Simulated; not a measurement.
YZn:

```
CELL_PARAMETERS angstrom
3.56000 0.00000 0.00000
0.00000 3.56000 0.00000
0.00000 0.00000 3.56000
ATOMIC_POSITIONS crystal
Y 0.00000 0.00000 0.00000
Zn 0.50000 0.50000 0.50000
```

| Property | Result |
| --- | --- |
| Program | unnamed code |
| Task | relaxation of cell and atoms |
| Functional | LDA |
| Potentials or basis | built-in PAW |
| Cutoff | 420 eV (not typed: the program's choice for these potentials) |
| k mesh | 8 × 8 × 8 |
| Occupations | fermi-dirac, width 0.05 eV |
| Spin | no spin polarisation |

At the start: volume 22.56 Å³/atom.

Task: How do energy, volume and symmetry change on relaxing?

Result: It ends after 5 steps and the volume is 21.00 Å³/atom (-6.9 %); space group Pm-3m (No. 221, to 0.05 Å).

The path:
```csv
step,energy change (eV),largest force (eV/Å),volume (Å³)
1,0.0000,0.0000,45.12
2,-0.0378,0.0000,40.74
3,-0.0465,0.0000,42.13
4,-0.0466,0.0000,42.01
5,-0.0463,0.0000,42.01
```

Final structure:
```
Y Zn
1.0
     3.47628    0.00000    0.00000
     0.00000    3.47628    0.00000
     0.00000    0.00000    3.47628
Y Zn
1 1
Direct
  0.00000 0.00000 0.00000
  0.50000 0.50000 0.50000
```

Caveat: the plane-wave basis is chosen anew once the cell has moved, so the energies of steps on either side of that aren't comparable; the PAW data sets come from PBE, with cores solved anew for the run's functional, which leaves a small shift of forces and pressure.

The LDA cell relaxation behind this (2 atoms in its input) needed 4.4 s of wall time on 2 threads of Arm Neoverse V1, with a peak memory of 0.33 GiB. The command was `dft run input.yaml --threads 2 --pin off --max-ram 5632MiB --backend cpu --events-out ev --progress --plain --runs-dir out`. The host was shared, and the program was a development build.
